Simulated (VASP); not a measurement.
Crystal: Rb2IrF6.

```xyz
9
Lattice="5.9718 0.0000 0.0000 -2.9859 5.1717 0.0000 0.0000 0.0000 4.7939" Properties=species:S:1:pos:R:3 pbc="T T T"
Ir    0.0000    0.0000    2.3969
Rb    0.0000    3.4478    3.8189
Rb    2.9859    1.7239    0.9750
F     4.5699    0.8094    3.4526
F     2.9859    3.5530    3.4526
F     1.4019    0.8094    3.4526
F    -1.5840    4.3624    1.3413
F     1.5840    4.3624    1.3413
F     0.0000    1.6188    1.3413
```

| Property | Result |
| --- | --- |
| Program | VASP 6.6.1 |
| Task | single point |
| Functional | PBE |
| Potentials or basis | VASP PAW PBE potentials, release 64 (Ir, Rb_sv, F) |
| Cutoff | 520 eV |
| k mesh | 5 × 5 × 6 |
| Occupations | fermi-dirac, width 0.05 eV |
| Spin | no spin polarisation |

On this cell: pressure 5.3 GPa; largest force 0.963 eV/Å; band gap on the k mesh none (metal or under the smearing width).

The same run follows on a disturbed copy (atoms moved at random, drawn with an rms of 0.05 Å):

```
CELL_PARAMETERS angstrom
5.97180 0.00000 0.00000
-2.98590 5.17173 0.00000
0.00000 0.00000 4.79390
ATOMIC_POSITIONS crystal
Ir 0.00936 0.99678 0.50152
Rb 0.34223 0.66675 0.79817
Rb 0.66161 0.33053 0.20870
F 0.84503 0.15584 0.71798
F 0.85173 0.68903 0.72846
F 0.30805 0.15527 0.72261
F 0.16517 0.85913 0.27504
F 0.68583 0.84581 0.27376
F 0.15222 0.31089 0.28567
```

Question: What does the disturbed cell give?

Answer: The energy (extrapolated to zero smearing) moves by +25.5 meV/atom; pressure 6.5 GPa; largest force 4.352 eV/Å; band gap on the k mesh none (metal or under the smearing width).

Forces in eV/Å, atoms in the order of the input:
```
Ir  -4.329  0.405 -0.186
Rb  -0.016 -0.009 -0.029
Rb   0.155  0.060 -0.001
F   -0.194  0.065  0.356
F    0.169 -1.030  0.491
F    1.873  0.947  1.318
F    1.946 -1.186 -1.337
F    0.205 -0.182  0.068
F    0.192  0.931 -0.680
```

Stress tensor (GPa, compression positive):
```
 6.68 -0.08 -0.67
-0.08  6.51  0.42
-0.67  0.42  6.23
```

Caveats: an odd number of electrons without spin polarisation forces a metal; a magnetic or distorted state may lie lower.

Cost: of two timed runs behind this (PBE single point; inputs of 9 atoms), the shorter took 78 s of wall time and the longer 4.4 min, on one MPI rank of Intel Xeon 6975P-C (Granite Rapids). Launch command: `mpirun -np 1 vasp_std > vasp.out`. The hosts were shared with other jobs.
